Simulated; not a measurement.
The cell is COD entry 1510260, as deposited and not checked against the literature; nothing was relaxed.

Input and log of a run on Rb3AuO: DFT, PBE, all-electron LAPW, scalar-relativistic.

```yaml
crystal:
  lattice:
    - [5.501, 0.0, 0.0]
    - [0.0, 5.501, 0.0]
    - [0.0, 0.0, 5.501]
  atoms:
    - { symbol: Rb, position: [0.5, 0.5, 0.0] }
    - { symbol: Rb, position: [0.0, 0.5, 0.5] }
    - { symbol: Rb, position: [0.5, 0.0, 0.5] }
    - { symbol: Au, position: [0.0, 0.0, 0.0] }
    - { symbol: O, position: [0.5, 0.5, 0.5] }
kpoints:
  mp_grid: { grid: [4, 4, 4] }
  band_path:
    path:
      - [0.0, 0.0, 0.0]
      - [0.0, 0.5, 0.0]
      - [0.5, 0.5, 0.0]
      - [0.0, 0.0, 0.0]
      - [0.5, 0.5, 0.5]
      - [0.0, 0.5, 0.0]
      - [0.5, 0.5, 0.5]
      - [0.5, 0.5, 0.0]
    npoints: 8
scf:
  occupations: { method: fermi_dirac, width: 0.02 }
hamiltonian:
  xc: pbe
  pseudopotentials: { kind: all_electron, lapw: { basis_error: 0.0005 } }
output:
  forces: true
  stress: true
  eigenvalues: true
  populations: true
  dos: { projected: true, de: 0.2, e_range: [-14, 8] }
```

What the program printed:

```
Rb: projections on atomic orbitals take those of the free atom 1s2 2s2 2p6 3s2 3p6 3d10 4s2 4p6 5s1, of charge +0.00 (hamiltonian.pseudopotentials.projection_atoms)
Au: projections on atomic orbitals take those of the free atom 1s2 2s2 2p6 3s2 3p6 3d10 4s2 4p6 4d10 4f14 5s2 5p6 5d10 6s1, of charge +0.00 (hamiltonian.pseudopotentials.projection_atoms)
O: projections on atomic orbitals take those of the free atom 1s2 2s2 2p4, of charge +0.00 (hamiltonian.pseudopotentials.projection_atoms)
LAPW: plane waves up to 7.250 Å⁻¹, error target 5.0e-4 eV per atom; small_component_spin mean_spin; O in spheres of 1.328 Å, 6 of its electrons in bands, Dirac shells []; Rb in spheres of 1.422 Å, 27 of its electrons in bands, Dirac shells []; Au in spheres of 1.631 Å, 33 of its electrons in bands, Dirac shells []
Engine: dft
Pseudopotentials: kind: all_electron
Pseudopotential: Rb, LAPW, valence charge 27, Koelling and Harmon's equation, gaussian nucleus
Pseudopotential: Au, LAPW, valence charge 33, Koelling and Harmon's equation, gaussian nucleus
Pseudopotential: O, LAPW, valence charge 6, Koelling and Harmon's equation, gaussian nucleus
Functional definition: PBE
  parameter kappa = 0.804
  parameter beta = 0.06672455060314922
  exchange = pbe_x(kappa = kappa, mu = beta*pi^2/3)
  correlation = pbe_c(beta = beta)
Crystal: 5 atoms, lattice volume = 166.466 Å³
Basis set: ecut = 200.2895045606565 eV, 1045 PW (Γ), exchange–correlation at level 2
Bands: 72, of which v1, the nominal top of the filled ones, is band 60 counted from 1 (59 counted from 0)
Symmetry: 48 space group operations
Space group: Pm-3m (ITA 221), of the structure as read, at distance tolerance 5.5e-5 Å
k-points: 10 of 64
Non-local potential: Rb, projectors of the file, none
Non-local potential: Au, projectors of the file, none
Non-local potential: O, projectors of the file, none
Initial density: superposition of atomic densities (chi_scale 0.1, normalization cell, long waves kept (reshape's long-wave potential 0.01 eV rms))
Initial wavefunctions: plane waves of lowest kinetic energy (no species holds an atomic orbital)
Functional: x = pbe(κ = 0.804, μ = 0.2195149727645171), c = pbe(β = 0.06672455060314922)
iter 1 solved again at ethr=6.44e-3 eV; its pass at ethr=1.00e-1 eV (dr2=7.73e0 eV) is discarded
SCF iter   1: F=—  HF=-762648.382686 eV  |F-HF|=—  |Δ(HF+E_count)|=         —  Δρ=3.95e-2  dr2=7.74e0  ethr=6.44e-3  ⟨swp⟩=2.0  Hψ=4312  notcnv=0
preconditioner: auto → Resta (q_TF=auto, 2.583 Å⁻¹)  ε∞=2.9  [insulator: Δε(μ)=2.343 eV  Ē_g=12.712 eV  σ=0.020 eV  W_gap=1.00  n_scr=56 (ndim 8)  ℏωp=17.7 eV  f_vac=0.240  D(μ)=0.00/eV (n_scr^D=0)  ε∞_Penn≈2.9]
SCF iter   2: F=—  HF=-762644.001684 eV  |F-HF|=—  |Δ(HF+E_count)|=    4.38e0  Δρ=1.83e-2  dr2=9.32e-1  ethr=6.44e-3  ⟨swp⟩=3.0  Hψ=2068  notcnv=0
preconditioner: auto → LDOS  [insulator: Δε(μ)=0.063 eV  Ē_g=11.725 eV  σ=0.020 eV  W_gap=0.65  n_scr=56 (ndim 8)  ℏωp=17.7 eV  f_vac=0.302  D(μ)=7.27/eV (n_scr^D=80)  ε∞_Penn≈3.3  β→1.0]
SCF iter   3: F=—  HF=-762642.820598 eV  |F-HF|=—  |Δ(HF+E_count)|=    1.18e0  Δρ=1.85e-2  dr2=2.03e0  ethr=7.76e-4  ⟨swp⟩=3.0  Hψ=2292  notcnv=0
iter 4 solved again at ethr=2.45e-5 eV; its pass at ethr=7.76e-4 eV (dr2=2.94e-2 eV) is discarded
SCF iter   4: F=—  HF=-762642.065278 eV  |F-HF|=—  |Δ(HF+E_count)|=   7.55e-1  Δρ=4.04e-3  dr2=2.94e-2  ethr=2.45e-5  ⟨swp⟩=2.0  Hψ=3642  notcnv=0
SCF iter   5: F=—  HF=-762642.504686 eV  |F-HF|=—  |Δ(HF+E_count)|=         —  Δρ=2.33e-2  dr2=3.12e0  ethr=2.45e-5  ⟨swp⟩=3.3  Hψ=2500  notcnv=0
the basis was enlarged: its passes take 396.0 KiB over the memory plan, 2 of 2 planned eigensolver slots
SCF iter   6: F=—  HF=-762642.017921 eV  |F-HF|=—  |Δ(HF+E_count)|=   4.87e-1  Δρ=5.97e-3  dr2=1.39e-1  ethr=2.45e-5  ⟨swp⟩=3.0  Hψ=2373  notcnv=0
SCF iter   7: F=—  HF=-762641.996795 eV  |F-HF|=—  |Δ(HF+E_count)|=   2.11e-2  Δρ=2.95e-3  dr2=4.80e-2  ethr=2.45e-5  ⟨swp⟩=3.0  Hψ=2216  notcnv=0
SCF iter   8: F=—  HF=-762641.987196 eV  |F-HF|=—  |Δ(HF+E_count)|=   9.60e-3  Δρ=2.00e-3  dr2=2.11e-2  ethr=2.45e-5  ⟨swp⟩=2.0  Hψ=2053  notcnv=0
SCF iter   9: F=—  HF=-762641.980040 eV  |F-HF|=—  |Δ(HF+E_count)|=   7.16e-3  Δρ=4.32e-4  dr2=1.00e-3  ethr=1.76e-5  ⟨swp⟩=2.8  Hψ=2096  notcnv=0
SCF iter  10: F=—  HF=-762641.979779 eV  |F-HF|=—  |Δ(HF+E_count)|=   2.61e-4  Δρ=8.23e-5  dr2=5.30e-5  ethr=8.37e-7  ⟨swp⟩=3.0  Hψ=2100  notcnv=0
SCF iter  11: F=—  HF=-762641.979788 eV  |F-HF|=—  |Δ(HF+E_count)|=   9.50e-6  Δρ=5.14e-5  dr2=2.09e-5  ethr=4.41e-8  ⟨swp⟩=2.0  Hψ=2071  notcnv=0
SCF iter  12: F=—  HF=-762641.979783 eV  |F-HF|=—  |Δ(HF+E_count)|=   4.59e-6  Δρ=1.64e-5  dr2=1.99e-6  ethr=1.74e-8  ⟨swp⟩=2.0  Hψ=2071  notcnv=0
SCF iter  13: F=—  HF=-762641.979783 eV  |F-HF|=—  |Δ(HF+E_count)|=   3.85e-7  Δρ=8.01e-6  dr2=4.68e-7  ethr=1.66e-9  ⟨swp⟩=2.0  Hψ=2071  notcnv=0
SCF iter  14: F=-762641.979783 eV  HF=-762641.979783 eV  |F-HF|=1.08e-8  |Δ(HF+E_count)|=   1.14e-7  Δρ=9.75e-7  dr2=7.04e-9  ethr=3.90e-10  ⟨swp⟩=2.0  Hψ=2071  notcnv=0
SCF 1 converged in 14 iterations: F = -762641.979783 eV  dr2 = 7.04e-9
NSCF: frozen V_eff on 57 k-points
SCF converged after 14 iterations
Free energy (F): -762641.979783 eV
Harris-Foulkes:  -762641.979783 eV  (|F-HF|=1.08e-8)
Internal energy: -762641.978709 eV  (E = F + TS)
E sigma→0 (E₀):  -762641.979246 eV
Entropy (-TS):   -0.001074 eV (-0.215 meV/atom)
Fermi energy:    7.503004 eV
--- Per-component energies (eV) ---
  E_band       = -9869.299741
  E_kinetic    = 841780.149295
  E_xc         = -18383.007743
  E_electrostatic = -1586039.120261  (all electrons and nuclei)
  E_smearing   = -0.001074  (= −TS)
  E_closure    = 0.000000  (closes the sum)
  E_atoms      = -762627.666087  (free atoms, spherical and without spin; not in F)
  Σ components = -762641.979783   (vs F -762641.979783, Δ=0.00e0)
  Basis errors (estimates in eV, not in F): energy 2.5e-4 per atom: plane waves 2.4e-4 (1.2e-4 summed), levels above the bands 1.2e-144, relativity 2.1e-8, radial functions 1.4e-5, core shells 1.5e-7; eigenvalues (radial functions only) 2.1e-5; not estimated: angular momenta, meshes, grids; target (lapw.basis_error) 5.0e-4; muffin-tin radii O 1.328 Å, Rb 1.422 Å, Au 1.631 Å
--- Forces (eV/Å), atoms counted from 1 ---
  atom   1  Rb    -0.00000000    -0.00000000     0.00000000
  atom   2  Rb    -0.00000000    -0.00000000     0.00000000
  atom   3  Rb    -0.00000000     0.00000000     0.00000000
  atom   4  Au     0.00000000    -0.00000000    -0.00000000
  atom   5  O      0.00000000     0.00000000     0.00000000
  max |Σ_I F_I| component: 7.00e-29 eV/Å
--- Stress (GPa, compression-positive) ---
        1.045968       0.000000       0.000000
        0.000000       1.045968       0.000000
        0.000000       0.000000       1.045968
  P = ⅓ Tr σ = 1.0460 GPa (10.460 kbar)
--- Band table (eV; the first three rows and the last of 10) ---
  k-point 0: bands = ["-285.5572", "-285.5572", "-285.5572", "-212.4450", "-212.4450", "-212.4450", "-212.4450", "-212.4450", "-212.4450", "-212.3954", "-212.3954", "-212.3954", "-97.3664", "-91.6189", "-91.6189", "-91.6189", "-91.6184", "-91.6184", "-91.6184", "-91.5813", "-91.5813", "-91.5813", "-91.5813", "-91.5813", "-91.5813", "-91.5672", "-91.5672", "-91.5672", "-70.4301", "-70.4301", "-70.4301", "-70.4296", "-70.4296", "-70.4296", "-70.4289", "-48.8243", "-48.8243", "-48.8243", "-19.7232", "-19.6042", "-19.6042", "-7.3129", "-4.1857", "-4.1857", "-4.1857", "-3.8673", "-3.8673", "-3.8673", "-3.3996", "-3.3996", "-3.3996", "3.8185", "3.8949", "3.8949", "3.9652", "3.9652", "3.9652", "7.4399", "7.4399", "7.4399", "10.3445", "10.3445", "10.6341", "10.6341", "10.6341", "11.4783", "11.4783", "11.4783", "11.5598", "14.4857", "14.5789", "14.5789"]
  k-point 1: bands = ["-285.5572", "-285.5572", "-285.5572", "-212.4450", "-212.4450", "-212.4450", "-212.4450", "-212.4450", "-212.4450", "-212.3954", "-212.3954", "-212.3954", "-97.3664", "-91.6189", "-91.6189", "-91.6189", "-91.6184", "-91.6184", "-91.6184", "-91.5813", "-91.5813", "-91.5813", "-91.5813", "-91.5813", "-91.5813", "-91.5672", "-91.5672", "-91.5672", "-70.4301", "-70.4301", "-70.4301", "-70.4296", "-70.4296", "-70.4296", "-70.4289", "-48.8243", "-48.8243", "-48.8243", "-19.7078", "-19.6188", "-19.6040", "-7.3898", "-4.1348", "-4.1348", "-4.1084", "-3.8911", "-3.8911", "-3.8813", "-3.4347", "-3.4347", "-3.3306", "3.9200", "3.9238", "3.9684", "3.9901", "3.9901", "4.1189", "7.0075", "7.3978", "7.3978", "8.5757", "10.0839", "10.0839", "10.7729", "11.2572", "11.6185", "12.4042", "12.4042", "13.1641", "13.9557", "14.2615", "14.8046"]
  k-point 2: bands = ["-285.5572", "-285.5572", "-285.5572", "-212.4450", "-212.4450", "-212.4450", "-212.4450", "-212.4450", "-212.4450", "-212.3954", "-212.3954", "-212.3954", "-97.3664", "-91.6189", "-91.6189", "-91.6189", "-91.6184", "-91.6184", "-91.6184", "-91.5813", "-91.5813", "-91.5813", "-91.5813", "-91.5813", "-91.5813", "-91.5672", "-91.5672", "-91.5672", "-70.4301", "-70.4301", "-70.4301", "-70.4296", "-70.4296", "-70.4296", "-70.4289", "-48.8243", "-48.8243", "-48.8243", "-19.6835", "-19.6423", "-19.6038", "-7.4615", "-4.0578", "-4.0578", "-4.0565", "-3.9398", "-3.9398", "-3.8951", "-3.4710", "-3.4710", "-3.2369", "3.9515", "3.9520", "3.9716", "4.0156", "4.0156", "4.5065", "6.6210", "7.3578", "7.3578", "7.5563", "9.7750", "9.7750", "11.4916", "11.8126", "12.4254", "12.4375", "13.4138", "13.6550", "13.6847", "13.6847", "14.0884"]
  k-point 9: bands = ["-285.5572", "-285.5572", "-285.5572", "-212.4450", "-212.4450", "-212.4450", "-212.4450", "-212.4450", "-212.4450", "-212.3954", "-212.3954", "-212.3954", "-97.3664", "-91.6189", "-91.6189", "-91.6189", "-91.6184", "-91.6184", "-91.6184", "-91.5813", "-91.5813", "-91.5813", "-91.5813", "-91.5813", "-91.5813", "-91.5672", "-91.5672", "-91.5672", "-70.4301", "-70.4301", "-70.4301", "-70.4296", "-70.4296", "-70.4296", "-70.4289", "-48.8243", "-48.8243", "-48.8243", "-19.6413", "-19.6413", "-19.6413", "-7.7516", "-4.2484", "-4.2484", "-4.2484", "-3.6537", "-3.6537", "-3.6537", "-3.2327", "-3.2327", "-3.2305", "3.9323", "3.9323", "3.9323", "4.0238", "4.0238", "4.5047", "6.3460", "6.3460", "6.3460", "9.4337", "9.4337", "9.4337", "11.4076", "11.4076", "11.4076", "13.1561", "13.1561", "13.1561", "14.0362", "14.9640", "15.0978"]
--- Löwdin populations: 5 sites ---
  site symbol       q [e]
     0     Rb     36.2700
     1     Rb     36.2700
     2     Rb     36.2700
     3     Au     79.5967
     4      O      9.2903
  spilling = 0.001531 (of n_electrons = 198.000000)
```

Cost: the run behind this (5 atoms in its input) took 17 s on 2 threads (processor not recorded). The program was a development build.
